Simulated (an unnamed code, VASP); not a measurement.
# Cross-check of In5AgSe8 between VASP and the unnamed code, part 2 of 2

One calculation is typed for both programs; each brings its own data sets. How far apart do they land? The cell is taken from a series of runs on this material, whose earlier steps may have relaxed, scaled, displaced or heated it; both programs get it as it stands.

VASP 6.6.1 and the unnamed code.

So far: The starting structure; the unnamed code: relaxation of cell and atoms, BLYP with D3(BJ).

### Step 3. VASP: relaxation of cell and atoms, BLYP with D3(BJ)

Level of this step: BLYP with D3(BJ); plane waves and PAW (In_d, Ag, Se) (VASP).

The same cell, functional (in two slightly different forms), mesh and smearing now go to VASP, with its own data sets.

Lines of VASP's logs that name or quote its potential files are left out.

Input file INCAR:

```
SYSTEM = In5AgSe8
PREC = Accurate
ENCUT = 500
EDIFF = 1E-07
NELM = 120
ISMEAR = 0
SIGMA = 0.01
LREAL = .FALSE.
ALGO = Normal
GGA = B5
ALDAX = 1
AGGAX = 1
AGGAC = 1
ALDAC = 0
IVDW = 12
VDW_S6 = 1
VDW_S8 = 2.6996
VDW_A1 = 0.4298
VDW_A2 = 4.2359
NBANDS = 76
LASPH = .TRUE.
LORBIT = 11
LWAVE = .FALSE.
LCHARG = .FALSE.
ISIF = 3
IBRION = 2
NSW = 80
EDIFFG = -0.005
GGA_COMPAT = .FALSE.
NELMIN = 4
EFERMI = MIDGAP
KPAR = 4
```

Input file POSCAR:

```
In5AgSe8
1.0
    5.7934000000      0.0000000000      0.0000000000
    0.0000000000      5.7934000000      0.0000000000
    0.0000000000      0.0000000000     11.6223000000
In Ag Se
5 1 8
Direct
    0.0000000000      0.5000000000      0.2501300087
    0.5000000000      0.0000000000      0.7498699913
    0.0000000000      0.5000000000      0.7498699913
    0.5000000000      0.0000000000      0.2501300087
    0.5000000000      0.5000000000      0.0000000000
    0.0000000000      0.0000000000      0.5000000000
    0.2283400076      0.2283400076      0.1122499849
    0.2283400076      0.7716599924      0.8877500151
    0.7716599924      0.7716599924      0.1122499849
    0.7716599924      0.2283400076      0.8877500151
    0.7217699451      0.7217699451      0.6141399723
    0.7217699451      0.2782300549      0.3858600277
    0.2782300549      0.2782300549      0.6141399723
    0.2782300549      0.7217699451      0.3858600277
```

Input file KPOINTS:

```
Automatic mesh
0
Gamma
6 6 4
0 0 0
```

PAW data sets: In_d, Ag and Se (PBE family, release 64).

Launch:

```sh
mpirun -np 4 vasp_std
```

Numbers of over 12 decimals in the logs are rounded to 6 here.

What it wrote:

```text
[banner, memory and clock lines left out]
running    4 mpi-ranks, on    1 nodes
 distrk:  each k-point on    1 cores,    4 groups
 distr:  one band on    1 cores,    1 groups

 POSCAR found type information on POSCAR InAgSe
 POSCAR found :  3 types and      14 ions
|                                                                             |
|               ----> ADVICE to this user running VASP <----                  |
|                                                                             |
|     You enforced a specific xc type in the INCAR file but a different       |
|     [... a line on the potential file left out ...]
|     I HOPE YOU KNOW WHAT YOU ARE DOING!                                     |
|                                                                             |

 LDA part: xc-table for (Slater(with rela. corr.)+VWN5), standard interpolation
 POSCAR, INCAR and KPOINTS ok, starting setup
 FFT: planning ... GRIDC
 FFT: planning ... GRID_SOFT
 FFT: planning ... GRID
 WAVECAR not read
 entering main loop
       N       E                     dE             d eps       ncg     rms          rms(c)
DAV:   1     0.131471366383E+04    0.13147E+04   -0.52110E+04  4560   0.169E+03
DAV:   2     0.191590834172E+03   -0.11231E+04   -0.10867E+04  4592   0.449E+02
DAV:   3    -0.262075402407E+02   -0.21780E+03   -0.20855E+03  5248   0.202E+02
DAV:   4    -0.443730945754E+02   -0.18166E+02   -0.17900E+02  5652   0.563E+01
DAV:   5    -0.450506237411E+02   -0.67753E+00   -0.67519E+00  5560   0.115E+01    0.148E+01
DAV:   6    -0.423577699049E+02    0.26929E+01   -0.47634E+00  6368   0.266E+01    0.887E+00
DAV:   7    -0.423084093337E+02    0.49361E-01   -0.35821E+00  7104   0.903E+00    0.272E+00
DAV:   8    -0.422744578345E+02    0.33951E-01   -0.41740E-01  6696   0.469E+00    0.211E+00
DAV:   9    -0.422763004853E+02   -0.18427E-02   -0.60561E-02  5656   0.882E-01    0.984E-01
DAV:  10    -0.422746098593E+02    0.16906E-02   -0.93294E-03  6640   0.918E-01    0.291E-01
DAV:  11    -0.422751808603E+02   -0.57100E-03   -0.35440E-03  5412   0.288E-01    0.994E-02
DAV:  12    -0.422752336959E+02   -0.52836E-04   -0.28408E-04  7120   0.890E-02    0.739E-02
DAV:  13    -0.422752534942E+02   -0.19798E-04   -0.87222E-05  5756   0.525E-02    0.199E-02
DAV:  14    -0.422752532893E+02    0.20494E-06   -0.68754E-06  6632   0.245E-02    0.591E-03
DAV:  15    -0.422752531867E+02    0.10256E-06   -0.20149E-06  5732   0.639E-03    0.187E-03
DAV:  16    -0.422752533388E+02   -0.15212E-06   -0.13415E-07  3544   0.373E-03    0.999E-04
DAV:  17    -0.422752533828E+02   -0.43947E-07   -0.70490E-08  2900   0.150E-03
   1 F= -.52489173E+02 E0= -.52489173E+02  d E =-.524892E+02
[... from here on, the cycles between the ionic steps are left out ...]
   2 F= -.52696486E+02 E0= -.52696486E+02  d E =-.207313E+00
  12 F= -.52772480E+02 E0= -.52772480E+02  d E =-.133773E-02
  13 F= -.52772501E+02 E0= -.52772501E+02  d E =-.135848E-02
  14 F= -.52773346E+02 E0= -.52773346E+02  d E =-.845485E-03
  15 F= -.52773400E+02 E0= -.52773400E+02  d E =-.899792E-03
  16 F= -.52773933E+02 E0= -.52773933E+02  d E =-.532391E-03
  17 F= -.52773934E+02 E0= -.52773934E+02  d E =-.533647E-03
  18 F= -.52774225E+02 E0= -.52774225E+02  d E =-.291374E-03
  19 F= -.52774305E+02 E0= -.52774305E+02  d E =-.371263E-03
  20 F= -.52774307E+02 E0= -.52774307E+02  d E =-.372787E-03
 curvature:  -3.22 expect dE=-0.667E-04 dE for cont linesearch -0.851E-08
 trial: gam= 0.02081 g(F)=  0.155E-04 g(S)=  0.519E-05 ort = 0.127E-05 (trialstep = 0.175E+01)
 search vector abs. value=  0.210E-04
 bond charge predicted
       N       E                     dE             d eps       ncg     rms          rms(c)
DAV:   1    -0.426147674203E+02   -0.24751E-03   -0.96414E-03  4960   0.315E-01    0.479E-02
DAV:   2    -0.426147962839E+02   -0.28864E-04   -0.47239E-04  6980   0.113E-01    0.222E-02
DAV:   3    -0.426147913574E+02    0.49264E-05   -0.94161E-06  6832   0.187E-02    0.147E-02
DAV:   4    -0.426147884537E+02    0.29038E-05   -0.41056E-06  6532   0.141E-02    0.379E-03
DAV:   5    -0.426147884371E+02    0.16513E-07   -0.13702E-06  5520   0.660E-03    0.274E-03
DAV:   6    -0.426147883131E+02    0.12406E-06   -0.12249E-07  2780   0.290E-03    0.121E-03
DAV:   7    -0.426147883145E+02   -0.14097E-08   -0.44004E-08  2636   0.178E-03
  21 F= -.52774330E+02 E0= -.52774330E+02  d E =-.236275E-04
 trial-energy change:   -0.000024  1 .order   -0.000021   -0.000036   -0.000006
 step:   1.9464(harm=  2.0651)  dis= 0.00066  next Energy=   -52.774331 (dE=-0.239E-04)
 reached required accuracy - stopping structural energy minimisation
```

Hardware: 4 MPI ranks of Intel Xeon Platinum 8488C (Sapphire Rapids), shared host.

OUTCAR, selected parts (step 3):

```text
ion  position               nearest neighbor table
   1  0.000  0.500  0.250-  12 2.60  14 2.60   7 2.61   9 2.61
   2  0.500  0.000  0.750-  11 2.60  13 2.60   8 2.61  10 2.61
   3  0.000  0.500  0.750-  11 2.60  13 2.60  10 2.61   8 2.61
   4  0.500  0.000  0.250-  12 2.60  14 2.60   7 2.61   9 2.61
   5  0.500  0.500  0.000-   7 2.58   9 2.58   8 2.58  10 2.58
   6  0.000  0.000  0.500-  11 2.64  12 2.64  13 2.64  14 2.64
   7  0.228  0.228  0.112-   5 2.58   4 2.61   1 2.61
   8  0.228  0.772  0.888-   5 2.58   2 2.61   3 2.61
   9  0.772  0.772  0.112-   5 2.58   4 2.61   1 2.61
  10  0.772  0.228  0.888-   5 2.58   3 2.61   2 2.61
  11  0.722  0.722  0.614-   2 2.60   3 2.60   6 2.64
  12  0.722  0.278  0.386-   1 2.60   4 2.60   6 2.64
  13  0.278  0.278  0.614-   2 2.60   3 2.60   6 2.64
  14  0.278  0.722  0.386-   1 2.60   4 2.60   6 2.64

  LATTYP: Found a simple tetragonal cell.
 ALAT       =     5.7934000000
 C/A-ratio  =     2.0061276625

 Subroutine GETGRP returns: Found  8 space group operations
 (whereof  8 operations were pure point group operations)

The static configuration has the point symmetry D_2d.

 Found     30 irreducible k-points:

   k-points           NKPTS =     30   k-points in BZ     NKDIM =     30   number of bands    NBANDS=     76

   dimension x,y,z NGX =    42 NGY =   42 NGZ =   90
   dimension x,y,z NGXF=    84 NGYF=   84 NGZF=  180

   ENCUT  =  500.0 eV  36.75 Ry    6.06 a.u.  10.56 10.56 21.19*2*pi/ulx,y,z

   NELECT =     124.0000    total number of electrons

 k-points in reciprocal lattice and weights: Automatic mesh
   0.00000000  0.00000000  0.00000000       0.007
   0.16666667  0.00000000  0.00000000       0.028
   0.33333333  0.00000000  0.00000000       0.028
   0.50000000  0.00000000  0.00000000       0.014
   0.16666667  0.16666667  0.00000000       0.028
   0.33333333  0.16666667  0.00000000       0.056
   0.50000000  0.16666667  0.00000000       0.028
   0.33333333  0.33333333  0.00000000       0.028
   0.50000000  0.33333333  0.00000000       0.028
[...]
0.50000000  0.33333333  0.50000000       0.028
   0.50000000  0.50000000  0.50000000       0.007

 Edisp (eV)  -10.15979

 average (electrostatic) potential at core
       1 -97.3921       2 -97.3921       3 -97.3921       4 -97.3921       5 -97.7456
       6 -73.7223       7 -54.2793       8 -54.2793       9 -54.2793      10 -54.2793
      11 -53.7566      12 -53.7566      13 -53.7566      14 -53.7566

 E-fermi :   4.2109

 k-point     1 :       0.0000    0.0000    0.0000
  band No.  band energies     occupation
    ...
     58       2.8548      2.00000
     59       2.8633      2.00000
     60       3.7573      2.00000
     61       4.0794      2.00000
     62       4.0794      2.00000
     63       4.3200      0.00000
     64       5.5082      0.00000
     65       5.6908      0.00000
     66       6.3452      0.00000
     67       6.5151      0.00000
    ...

 k-point     2 :       0.1667    0.0000    0.0000
  band No.  band energies     occupation
    ...
     58       2.7123      2.00000
     59       2.9883      2.00000
     60       3.6111      2.00000
     61       3.6234      2.00000
     62       3.9992      2.00000
     63       5.0627      0.00000
     64       5.7699      0.00000
     65       5.9125      0.00000
     66       6.3887      0.00000
     67       6.5833      0.00000
    ...

 k-point     3 :       0.3333    0.0000    0.0000
  band No.  band energies     occupation
    ...
     58       2.7407      2.00000
     59       3.0340      2.00000
     60       3.3188      2.00000
     61       3.3465      2.00000
     62       3.8997      2.00000
     63       5.8486      0.00000
     64       6.2629      0.00000
     65       6.4378      0.00000
     66       6.4670      0.00000
     67       6.7138      0.00000
    ...

 Edisp (eV)  -10.15954

  Total      -0.00221    -0.00221     0.03177     0.00000     0.00000     0.00000
  in kB      -0.00901    -0.00901     0.12961     0.00000     0.00000     0.00000
  external pressure =        0.04 kB  Pullay stress =        0.00 kB

  energy-cutoff  :      500.00
  volume of cell :      392.67
      direct lattice vectors                 reciprocal lattice vectors
     5.818106649  0.000000000  0.000000000     0.171877221  0.000000000 -0.000000000
     0.000000000  5.818106649  0.000000000     0.000000000  0.171877221  0.000000000
     0.000000000  0.000000000 11.600063423    -0.000000000 -0.000000000  0.086206425

 POSITION                                       TOTAL-FORCE (eV/Angst)
 -----------------------------------------------------------------------------------
      0.00000      2.90905      2.98076        -0.000000     -0.000000     -0.001900
      2.90905      0.00000      8.61931         0.000000     -0.000000      0.001900
      0.00000      2.90905      8.61931         0.000000      0.000000      0.001900
      2.90905      0.00000      2.98076        -0.000000     -0.000000     -0.001900
      2.90905      2.90905      0.00000         0.000000      0.000000      0.000000
      0.00000      0.00000      5.80003        -0.000000     -0.000000      0.000000
      1.26857      1.26857      1.27223         0.000876      0.000876      0.004540
      1.26857      4.54953     10.32784         0.000876     -0.000876     -0.004540
      4.54953      4.54953      1.27223        -0.000876     -0.000876      0.004540
      4.54953      1.26857     10.32784        -0.000876      0.000876     -0.004540
      4.16837      4.16837      7.07669        -0.001126     -0.001126     -0.000771
      4.16837      1.64974      4.52338        -0.001126      0.001126      0.000771
      1.64974      1.64974      7.07669         0.001126      0.001126     -0.000771
      1.64974      4.16837      4.52338         0.001126     -0.001126      0.000771
 -----------------------------------------------------------------------------------
    total drift:                               -0.000000     -0.000000      0.000000

  FREE ENERGIE OF THE ION-ELECTRON SYSTEM (eV)
  ---------------------------------------------------
  free  energy   TOTEN  =       -52.7743304735 eV

  energy  without entropy=      -52.7743304735  energy(sigma->0) =      -52.77433047

 reached required accuracy - stopping structural energy minimisation

 total charge
# of ion       s       p       d       tot
------------------------------------------
    1        0.837   0.648   9.913  11.397
    2        0.837   0.648   9.913  11.397
    3        0.837   0.648   9.913  11.397
    4        0.837   0.648   9.913  11.397
    5        0.833   0.639   9.909  11.381
    6        0.340   0.274   9.250   9.864
    7        1.486   2.338   0.022   3.846
    8        1.486   2.338   0.022   3.846
    9        1.486   2.338   0.022   3.846
   10        1.486   2.338   0.022   3.846
   11        1.485   2.331   0.028   3.843
   12        1.485   2.331   0.028   3.843
   13        1.485   2.331   0.028   3.843
   14        1.485   2.331   0.028   3.843
--------------------------------------------------
tot         16.406  22.179  59.006  97.590

[... 3 further parts left out ...]
```

CONTCAR:

```
In5AgSe8
   1.00000000000000
     5.8181066490280786    0.0000000000000000    0.0000000000000000
     0.0000000000000000    5.8181066490280786    0.0000000000000000
     0.0000000000000000    0.0000000000000000   11.6000634231463575
  In              Ag              Se
     5     1     8
Direct
     0.0000000000000000    0.5000000000000000    0.2569603723035589
     0.5000000000000000    0.0000000000000000    0.7430396276964411
     0.0000000000000000    0.5000000000000000    0.7430396276964411
     0.5000000000000000    0.0000000000000000    0.2569603723035589
     0.5000000000000000    0.5000000000000000    0.0000000000000000
     0.0000000000000000    0.0000000000000000    0.5000000000000000
     0.2180390976693758    0.2180390976693758    0.1096741889927181
     0.2180390976693758    0.7819609023306314    0.8903258110072748
     0.7819609023306314    0.7819609023306314    0.1096741889927181
     0.7819609023306314    0.2180390976693758    0.8903258110072748
     0.7164474497317365    0.7164474497317365    0.6100559168628450
     0.7164474497317365    0.2835525502682636    0.3899440831371550
     0.2835525502682636    0.2835525502682636    0.6100559168628450
     0.2835525502682636    0.7164474497317365    0.3899440831371550
```

The run keeps the 8 symmetry operations of its start, so it cannot find a distortion of lower symmetry.

### Step 4. Side by side

Known differences besides the potentials themselves: the data sets hold 212 valence electrons in the unnamed code (on its default PAW (the set named soft_2) files) and 124 in VASP; the cutoff is 420 eV in the unnamed code and 500 eV in VASP; the unnamed code makes its cores anew for this functional, VASP keeps those of its PBE data sets; VASP's log shows a relativistic correction to its local exchange, the unnamed code's none. Total energies have different zeros and are not compared.

Compared:

```
                                         quantity  unnamed   VASP  difference
                                      volume (Å³)  391.56  392.67     -0.28 %
edge a after relaxation, in the typed setting (Å)   5.809   5.818     -0.15 %
edge c after relaxation, in the typed setting (Å)  11.603  11.600     +0.02 %
```

### Step 5. Summary of results

| Property | Result |
| --- | --- |
| difference in volume (relaxation of cell and atoms, BLYP with D3(BJ)) | -0.28 % |

The difference in volume is -0.28 % (relaxation of cell and atoms, BLYP with D3(BJ)), within the 1.2 % picked in this series as the mark of a large difference, as far as the stopping tolerances let one tell. The data sets hold unlike numbers of valence electrons (212 in the unnamed code and 124 in VASP), so part of the differences may come from the potentials. How closely two codes agree says nothing of how well the functional describes the real material.

[Lines on the potential files, build, host, timing and source positions are cut from VASP's logs without a mark.]

[Logs are printed without paths, hosts, clocks, repeated set-up lines and the standing remarks that a program may print on its own settings, such as how far it seeks lower states.]

[Hosts, paths, dates, database ids (printed as entryN), source tags and the programs' standing remarks are cut or masked in the printed files.]

[VASP runs that did not converge can be left out without a line of their own.]
